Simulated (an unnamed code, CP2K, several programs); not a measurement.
Energy against volume for AgNbO3 (Pm-3m) from a database of computed structures, at fixed shape and fractional coordinates, computed by several methods (PBE and r2SCAN, where shown, with plane waves in the unnamed code); the cell shown is that of r2SCAN. The symmetry is Pm-3m (No. 221, cubic); a = 3.961 Å in the conventional setting, 12.43 Å³ an atom. Around Nb lie 6 O at 1.98 Å; around Ag lie 12 O at 2.80 Å; around O lie 2 Nb at 1.98 Å and 4 Ag at 2.80 Å. The values are computed, spin-unpolarised, and not measurements. Energies count from each curve's lowest point; fits are third-order Birch-Murnaghan.

```xyz
5
Lattice="3.9615 0.0000 0.0000 0.0000 3.9615 0.0000 0.0000 0.0000 3.9615" Properties=species:S:1:pos:R:3 pbc="T T T"
Nb    0.0000    0.0000    0.0000
Ag    1.9807    1.9807    1.9807
O     1.9807    0.0000    0.0000
O     0.0000    1.9807    0.0000
O     0.0000    0.0000    1.9807
```

r2SCAN, on the shape of its own relaxed cell:

| V (Å³/atom) | E (meV/atom) |
| --- | --- |
| 11.688 | 33.00 |
| 12.061 | 7.75 |
| 12.434 | 0.00 |
| 12.807 | 7.12 |
| 13.180 | 26.86 |

V₀ = 12.43 Å³ an atom and B₀ = 212 GPa.

light PBE (260 eV, its own mesh), on the shape of the cell shown:
```
V (Å³/atom)  E (meV/atom)
     11.439         84.26
     11.936         26.92
     12.434         27.94
     12.931          0.00
     13.428         31.18
     13.926         32.46
```
The points scatter about a smooth fit, as a low cutoff and a light mesh can make them, so no fit is quoted.

Question: PBE/DZVP (CP2K), on the shape of the cell shown, gives
```
V (Å³/atom)  E (meV/atom)
     10.942        202.10
     11.688         59.22
     12.434          0.00
     13.180          2.64
     13.926         47.89
```
What equilibrium volume and bulk modulus follow?

Answer: V₀ = 12.77 Å³ an atom and B₀ = 190 GPa.

Question: PBE/SZV (CP2K), on the shape of the cell shown, gives
```csv
V (Å³/atom),E (meV/atom)
10.942,322.45
11.688,128.44
12.434,29.18
13.180,0.00
13.926,19.53
```
What equilibrium volume and bulk modulus follow?

Answer: V₀ = 13.21 Å³ an atom and B₀ = 185 GPa.

Question: PBE, on the shape of its own relaxed cell, gives
```tsv
V (Å³/atom)	E (meV/atom)
11.964	30.69
12.346	7.25
12.728	0.00
13.110	6.50
13.492	24.59
```
What equilibrium volume and bulk modulus follow?

Answer: V₀ = 12.73 Å³ an atom and B₀ = 191 GPa.

Wall time of the runs with 5 atoms in the input, where recorded: PBE single point in the unnamed code (11 runs), 0.49 to 1.4 s each; r2SCAN single point in the unnamed code (5 runs), 3.2 to 3.5 s each. They ran on 2 threads of Arm Neoverse V1. Each time covers all that its run computed. The hosts were shared, and the unnamed code was a development build.
